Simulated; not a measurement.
**Notes on Ga2Se3**

```
CELL_PARAMETERS angstrom
-6.69695 0.00000 0.00000
2.08280 -6.36483 0.00000
3.34848 0.00000 5.85732
ATOMIC_POSITIONS crystal
Se 0.89830 0.89270 0.51440
Se 0.38390 0.39270 0.48560
Se 0.58600 0.88840 0.83640
Se 0.74960 0.38840 0.16360
Ga 0.27330 0.00330 0.48640
Ga 0.78690 0.50330 0.51360
Ga 0.57980 0.00000 0.15960
Ga 0.42020 0.50000 0.84040
Se 0.21050 0.86320 0.15860
Se 0.05190 0.36320 0.84140
```

Single point with r2SCAN, no spin polarisation. Cutoff 500 eV, PAW datasets, 5×4×5 Γ-centred k mesh, fermi-dirac filling (width 0.1 eV).

- Contacts: Ga–Se at 2.33 Å: least valence density 0.58 e/Å³ and ELF 0.56 there. Both are smooth PAW fields, read partly inside the augmentation spheres.
- Electronic structure: The gap is 1.57 eV, direct at the points sampled. A semilocal functional usually gives too small a gap.
- Band edges: Within 0.7 eV of the edges, the states project mainly on Se p (92 %) below the gap and on Ga s (36 %), Se p (35 %) and Ga p (15 %) above it.
- Stress: The pressure is -0.3 GPa (compression positive), so with the atoms held at these fractions the cell is close to zero pressure. The principal stresses -1.3, -0.1, 0.4 GPa differ, so its shape would change too.

Origin: a database entry at a rescaled volume.

The run behind this (10 atoms in its input) took 80 s (wall time) on one thread (processor not recorded). The program was a development build.
